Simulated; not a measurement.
Mn3Si under changes of volume

One of the cells (11.709 Å³/atom); the others are scaled copies at fixed shape and fractional positions:

```xyz
4
Lattice="0.0000 2.8610 2.8610 2.8610 0.0000 2.8610 2.8610 2.8610 0.0000" Properties=species:S:1:pos:R:3 pbc="T T T"
Mn    4.2915    4.2915    4.2915
Mn    1.4305    1.4305    1.4305
Mn    2.8610    2.8610    2.8610
Si    0.0000    0.0000    0.0000
```

| Item | Value |
| --- | --- |
| Program | unnamed code |
| Functional | r2SCAN |
| Potentials or basis | all-electron LAPW, scalar-relativistic |
| Cutoff | 282 eV (chosen from the basis error) |
| Basis error allowed | 0.002 eV/atom |
| k mesh | 8 × 8 × 8 |
| Occupations | fermi-dirac, width 0.05 eV |
| Spin | collinear spin, ferromagnetic start |
| Starting moments | [4.0, 4.0, 4.0, 0.0] μB |

| volume (Å³/atom) | energy over the lowest point (meV/atom) | pressure (GPa) | moment (μB per cell) |
| --- | --- | --- | --- |
| 11.007 | 94.79 | -3.7 | 3.00 |
| 11.241 | 0.00 | 0.2 | 1.00 |
| 11.475 | 2.74 | -3.7 | 1.00 |
| 11.709 | ? | ? | ? |
| 11.943 | 15.98 | -6.8 | 1.00 |
| 12.177 | 27.38 | -8.5 | 1.00 |
| 12.412 | 41.19 | -9.9 | 0.97 |

**Question.** What does the run at 11.709 Å³/atom give?

**Answer.** Energy over the lowest point 7.37 meV/atom; pressure -4.7 GPa; moment 1.00 μB per cell.

The energies don't lie on one smooth curve, so no fit is given. The run at 11.007 Å³/atom lies farthest off; its moment of 3.00 μB against 0.97 to 1.00 μB shows that it ended in another magnetic state.

Energies are extrapolated to zero smearing.

Caveats: the starting moments weren't kept (some runs).

Cost: 7 timed runs behind this (r2SCAN single point; inputs of 4 atoms) took 2.1 to 5.6 min of wall time each (median 4.6 min), on 4 threads of Arm Neoverse V1. Launch command: `dft run input.yaml --threads 4 --pin off --max-ram 12288MiB --backend cpu --events-out ev --progress --plain --runs-dir out`. The hosts were shared, so the times are rough. The program was a development build.
